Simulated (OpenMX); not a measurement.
TiMo:

```
Mo Ti
1.0
     1.59357   -2.36042    0.00000
     1.59357    2.36042    0.00000
     0.00000    0.00000    4.25072
Mo Ti
1 1
Cartesian
  0.0000 0.0000 0.0000
  1.5936 0.0000 2.1254
```

The cell comes from a database or a generator and needn't be the stable form of this composition.

Base run:

| Quantity | Value |
| --- | --- |
| Program | OpenMX 3.8.5 |
| Functional | PBE |
| Potentials or basis | OpenMX 2013 PBE set, Mo7.0-s3p2d2, Ti7.0-s3p2d2, grid cutoff 400 Ry |
| k mesh | 7 × 7 × 5 |
| Occupations | fermi-dirac, width 0.05 eV |
| Spin | no spin polarisation |

Its results: band gap on the k mesh none (metal or under the smearing width); pressure 1.6 GPa.

Task: After a change of settings the same cell gave: band gap on the k mesh none (metal or under the smearing width); pressure -2.1 GPa. Which change was it?
A. dispersion from none to D3(BJ)
B. dispersion from none to D4
C. dispersion from none to D3

Result: B.

Dispersion adds attraction, which lowers the pressure at fixed volume and, as a term added to the energy, leaves the levels alone.

Caveats: the basis of atomic orbitals isn't converged, which shifts pressures, moduli and gaps; pairwise dispersion overbinds metals, which lowers pressure and volume (some runs).

Wall time of the runs with 2 atoms in the input: PBE+D3(BJ) single point, 80 s; PBE+D4 single point, 80 s; PBE single point, 80 s; PBE+D3 single point, 81 s. They ran on one thread of Arm Neoverse V2. This isn't a like-for-like benchmark. The hosts were shared with other jobs, which can slow a run.
